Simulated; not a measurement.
# WO2 (P2_1/c): reference runs

Reference runs on WO2: the cell as given and a disturbed copy.

Program: an electronic-structure code. These are calculated values, not measurements. Logs are shortened: lines on timing, memory, paths and dates and some standing lists are left out, and cuts for length are marked.

## 1. The structure

It takes space group P2_1/c (No. 14, monoclinic). The conventional cell has a = 3.213 Å, b = 4.837 Å, c = 5.760 Å, α = 90.00°, β = 123.48°, γ = 90.00°. Around W (site symmetry -1) lie 6 O at 2.04 to 2.13 Å. Around O (site symmetry 1) lie 3 W at 2.04 to 2.13 Å.

The cell comes from a database or a generator and needn't be the stable form of this composition.

## 2. Single point, PBE

input.yaml

```yaml
crystal:
  lattice:
    - [3.2125574343, 0.0, 0.0]
    - [0.0, 4.837014, 0.0]
    - [-3.1778773065, 0.0, 4.8044465663]
  atoms:
    - { symbol: W, position: [0.0, 0.0, 0.5] }
    - { symbol: W, position: [0.0, 0.5, 0.0] }
    - { symbol: O, position: [0.707661, 0.802264, 0.7040495] }
    - { symbol: O, position: [0.292339, 0.302264, 0.7959505] }
    - { symbol: O, position: [0.292339, 0.197736, 0.2959505] }
    - { symbol: O, position: [0.707661, 0.697736, 0.2040495] }
hamiltonian:
  xc: pbe
  pseudopotentials: { kind: paw }
kpoints:
  mp_grid: { grid: [10, 6, 6] }
scf:
  occupations: { method: fermi_dirac, width: 0.05 }
output:
  forces: true
  stress: true
  eigenvalues: true
```

Potentials or basis: built-in PAW.

On the command line:

```bash
dft run input.yaml --threads 2 --pin off --max-ram 5120MiB --backend cpu --events-out ev --progress --plain --runs-dir out
```

The log of the run:

```text
Warning: RAYON_NUM_THREADS=2 ignored (pool sized by the plan → 2); use --threads N
Engine: dft, x86_64-unknown-linux-gnu
Pseudopotentials: kind: paw
Pseudopotential: W, paw, valence charge 14, recommended cutoff 420 eV (normal), W.paw
Pseudopotential: O, paw, valence charge 6, recommended cutoff 420 eV (normal), O.paw
Functional definition: PBE
  parameter kappa = 0.804
  parameter beta = 0.06672455060314922
  exchange = pbe_x(kappa = kappa, mu = beta*pi^2/3)
  correlation = pbe_c(beta = beta)
Crystal: 6 atoms, lattice volume = 74.657 Å³
Basis set: ecut = 420 eV, 1459 PW (Γ), exchange–correlation on 48×72×80 points (8 copies of the dense FFT grid, shifted against one another)
Bands: 32, of which v1, the nominal top of the filled ones, is band 26 counted from 1 (25 counted from 0)
Symmetry: 4 space group operations
Space group: P21/c (ITA 14), of the structure as read, at distance tolerance 4.2e-5 Å
k-points: 128 of 360
Non-local potential: W, projectors of the file, l = 0: 3, l = 1: 2, l = 2: 2, l = 3: 1
Non-local potential: O, projectors of the file, l = 0: 2, l = 1: 2, l = 2: 1
PAW form: soft (Blöchl's): semilocal exchange-correlation on the pseudo side does not see the compensation charge
PAW one-centre angular grid: W, 590 points (default); XC on 64 Gauss nodes
PAW one-centre angular grid: O, 110 points (default); XC on 64 Gauss nodes
Initial density: superposition of atomic densities (neutral atoms: chi_scale 0, normalization atom), corrected by the library's trained network
Initial wavefunctions: pseudopotential atomic-orbital guess
Functional: x = pbe(κ = 0.804, μ = 0.2195149727645171), c = pbe(β = 0.06672455060314922)
SCF iter   1: F=—  HF=-23038.956296 eV  |F-HF|=—  |Δ(HF+E_count)|=         —  Δρ=9.07e-3  dr2=3.79e-2  ethr=1.77e-3  ⟨swp⟩=5.9  Hψ=17379  notcnv=0
preconditioner: auto → LDOS  [metal: Δε(μ)=0.003 eV  Ē_g=10.159 eV  σ=0.050 eV  W_gap=0.02  n_scr=18 (ndim 8)  ℏωp=25.8 eV  f_vac=0.027  D(μ)=5.98/eV (n_scr^D=66)  β→1.0]
SCF iter   2: F=—  HF=-23038.954471 eV  |F-HF|=—  |Δ(HF+E_count)|=   1.83e-3  Δρ=4.77e-3  dr2=1.19e-2  ethr=7.28e-5  ⟨swp⟩=2.0  Hψ=9008  notcnv=0
SCF iter   3: F=—  HF=-23038.950339 eV  |F-HF|=—  |Δ(HF+E_count)|=   4.13e-3  Δρ=8.60e-4  dr2=5.52e-4  ethr=2.29e-5  ⟨swp⟩=2.1  Hψ=6597  notcnv=0
SCF iter   4: F=—  HF=-23038.950296 eV  |F-HF|=—  |Δ(HF+E_count)|=   4.35e-5  Δρ=2.90e-4  dr2=5.62e-5  ethr=1.06e-6  ⟨swp⟩=2.4  Hψ=6410  notcnv=0
SCF iter   5: F=—  HF=-23038.950277 eV  |F-HF|=—  |Δ(HF+E_count)|=   1.85e-5  Δρ=7.72e-5  dr2=3.47e-6  ethr=1.08e-7  ⟨swp⟩=2.1  Hψ=5994  notcnv=0
SCF iter   6: F=-23038.950278 eV  HF=-23038.950278 eV  |F-HF|=3.50e-8  |Δ(HF+E_count)|=   7.00e-7  Δρ=1.41e-5  dr2=7.18e-8  ethr=1.92e-10  ⟨swp⟩=4.2  Hψ=19033  notcnv=0
SCF 1 converged in 6 iterations: F = -23038.950278 eV  dr2 = 7.18e-8
SCF converged after 6 iterations
Free energy (F): -23038.950278 eV
Harris-Foulkes:  -23038.950278 eV  (|F-HF|=3.50e-8)
Internal energy: -23038.902536 eV  (E = F + TS)
E sigma→0 (E₀):  -23038.926407 eV
Entropy (-TS):   -0.047742 eV (-7.957 meV/atom)
Fermi energy:    12.748373 eV
--- Per-component energies (eV) ---
  E_band       = -425.750235
  E_kinetic    = 1584.771113
  E_local      = -3250.402778  (includes V_loc(G=0)·N_el)
  E_nonlocal   = 192.374082
  E_hartree    = 1140.808123
  E_xc         = -820.623007
  E_vxc        = -843.039028  (∫ρ·V_xc dr)
  E_paw        = -17755.810002  (= ΣΔE_a)
  E_vpaw       = -391.075952  (= ΣTr[D̂ρ^β])
  E_aug_tail   = 0.009775  (compensation charges beyond the density's cutoff)
  E_ewald      = -4130.029840
  E_smearing   = -0.047742  (= −TS)
  E_closure    = 0.000000  (closes the sum)
  Σ components = -23038.950278   (vs F -23038.950278, Δ=0.00e0)
--- Forces (eV/Å), atoms counted from 1 ---
  atom   1  W      0.00000000     0.00000000     0.00000000
  atom   2  W      0.00000000     0.00000000    -0.00000000
  atom   3  O     -0.10214676    -0.21593301     0.15551473
  atom   4  O      0.10214676    -0.21593301    -0.15551473
  atom   5  O      0.10214676     0.21593301    -0.15551473
  atom   6  O     -0.10214676     0.21593301     0.15551473
  max |Σ_I F_I| component: 5.55e-17 eV/Å
--- Stress (GPa, compression-positive) ---
      -33.650628       0.000000      -1.108599
        0.000000     -11.355734       0.000000
       -1.108601       0.000000     -11.181436
  P = ⅓ Tr σ = -18.7293 GPa (-187.293 kbar)
--- Band table (eV; the first three rows and the last of 128) ---
  k-point 0: bands = ["-62.9855", "-62.9826", "-27.2527", "-27.2509", "-27.2062", "-27.1824", "-27.0620", "-27.0614", "-8.2665", "-7.3729", "-6.5815", "-6.5775", "3.4837", "3.9901", "5.1466", "5.7394", "5.7430", "7.3686", "7.4203", "7.5918", "8.6718", "8.9609", "8.9743", "9.5862", "11.5373", "11.7763", "12.4273", "12.5674", "12.5934", "15.2156", "15.2297", "15.3808"]
  k-point 1: bands = ["-62.9853", "-62.9828", "-27.2500", "-27.2485", "-27.2047", "-27.1840", "-27.0648", "-27.0644", "-8.1744", "-7.3430", "-6.6926", "-6.6345", "3.7089", "4.1586", "5.3075", "5.7650", "5.7745", "7.0927", "7.2207", "7.5623", "8.4838", "8.5184", "8.8171", "9.4973", "11.7674", "11.9058", "12.6574", "12.7267", "12.7956", "15.1115", "15.5222", "15.6350"]
  k-point 2: bands = ["-62.9848", "-62.9833", "-27.2442", "-27.2434", "-27.2005", "-27.1886", "-27.0707", "-27.0707", "-7.9176", "-7.3163", "-6.9298", "-6.7706", "4.2927", "4.5940", "5.7745", "5.8187", "5.8421", "6.4633", "6.6376", "7.5503", "7.5562", "8.0812", "8.7604", "9.2497", "12.1088", "12.1274", "13.0835", "13.1761", "13.2063", "14.5619", "16.1855", "16.5436"]
  k-point 127: bands = ["-62.9763", "-62.9763", "-27.4442", "-27.4442", "-27.2171", "-27.2171", "-27.0270", "-27.0270", "-7.4274", "-7.4274", "-6.6862", "-6.6862", "4.6195", "4.6195", "5.1953", "5.1953", "6.6208", "6.6208", "7.4369", "7.4369", "7.5841", "7.5841", "8.6248", "8.6248", "11.7921", "11.7921", "13.4937", "13.4937", "14.2502", "14.2502", "15.7940", "15.7940"]
```

It took 8.1 s on 2 threads of Intel Xeon at 2.70GHz, shared host; peak memory 0.52 GiB.

What came out:

```
Free energy            : -23038.9503 eV
Pressure               : -18.7 GPa
Largest force          : 0.285 eV/Å
Band gap on the k mesh : none (metal or under the smearing width)
```

Forces on the atoms (eV/Å):
```
W    0.000  0.000  0.000
W    0.000  0.000  0.000
O   -0.102 -0.216  0.156
O    0.102 -0.216 -0.156
O    0.102  0.216 -0.156
O   -0.102  0.216  0.156
```

Stress tensor (GPa, compression positive):
```
-33.65   0.00  -1.11
  0.00 -11.36   0.00
 -1.11   0.00 -11.18
```

Caveat: so large a pressure means that the cell lies far from this level's equilibrium, or that cutoff or potentials fall short; the pressure holds a Pulay correction of +0.7 GPa for the finite cutoff. The run has no spin-orbit coupling, so splittings on W are missing.

## 3. Single point, PBE (atoms moved at random, drawn with an rms of 0.05 Å)

input.yaml

```yaml
crystal:
  lattice:
    - [3.2125574343, 0.0, 0.0]
    - [0.0, 4.837014, 0.0]
    - [-3.1778773065, 0.0, 4.8044465663]
  atoms:
    - { symbol: W, position: [0.001668, 0.003947, 0.496765] }
    - { symbol: W, position: [-0.015696, 0.499889, -0.006535] }
    - { symbol: O, position: [0.705449, 0.805318, 0.696392] }
    - { symbol: O, position: [0.279378, 0.308804, 0.798916] }
    - { symbol: O, position: [0.279513, 0.189485, 0.290393] }
    - { symbol: O, position: [0.69268, 0.700461, 0.188301] }
hamiltonian:
  xc: pbe
  pseudopotentials: { kind: paw }
kpoints:
  mp_grid: { grid: [10, 6, 6] }
scf:
  occupations: { method: fermi_dirac, width: 0.05 }
output:
  forces: true
  stress: true
  eigenvalues: true
```

Potentials or basis: built-in PAW.

On the command line:

```bash
dft run input.yaml --threads 2 --pin off --max-ram 5120MiB --backend cpu --events-out ev --progress --plain --runs-dir out
```

Wall time 16 s (2 threads of Intel Xeon at 2.70GHz, shared host); peak memory 0.59 GiB.

The run converged. Its results:

```
Free energy            : -23038.8582 eV
Pressure               : -17.8 GPa
Largest force          : 0.964 eV/Å
Band gap on the k mesh : none (metal or under the smearing width)
```

Forces on the atoms (eV/Å):
```
W   -0.104 -0.227 -0.043
W    0.199  0.238  0.265
O   -0.169 -0.418  0.188
O    0.179 -0.601 -0.732
O    0.302  0.651 -0.311
O   -0.408  0.357  0.633
```

Stress tensor (GPa, compression positive):
```
-30.13  -0.25  -2.03
 -0.25 -11.81  -0.13
 -2.03  -0.13 -11.54
```

Levels at points of the mesh, in eV from the Fermi level:
```tsv
k point	band 22	band 23	band 24	band 25	band 26	band 27	band 28	band 29	band 30	band 31
(0.00, 0.00, 0.00)	-3.83	-3.81	-3.23	-1.08	-0.91	-0.29	-0.20	-0.16	2.39	2.44
(0.00, 0.00, -0.50)	-4.99	-3.91	-3.83	-0.45	-0.40	0.44	0.50	1.11	1.15	4.04
(0.00, -0.50, 0.00)	-4.93	-3.98	-3.79	-0.44	-0.43	0.40	0.55	1.08	1.16	4.00
(0.00, -0.50, -0.50)	-4.61	-4.36	-4.35	-1.01	-0.97	-0.16	-0.12	1.31	1.37	3.19
(-0.50, 0.00, 0.00)	-5.18	-4.13	-4.07	-0.99	-0.88	0.62	0.68	1.34	1.58	3.01
(-0.50, 0.00, -0.50)	-5.34	-4.45	-4.43	0.40	0.47	0.52	0.59	0.96	1.05	3.82
(-0.50, -0.50, 0.00)	-4.41	-3.89	-3.85	-0.05	0.02	0.54	0.63	0.65	0.71	3.83
(-0.50, -0.50, -0.50)	-5.22	-4.17	-4.14	-0.99	-0.96	0.60	0.69	1.48	1.51	3.06
```

Caveat: the pressure holds a Pulay correction of +0.7 GPa for the finite cutoff. The run has no spin-orbit coupling, so splittings on W are missing.
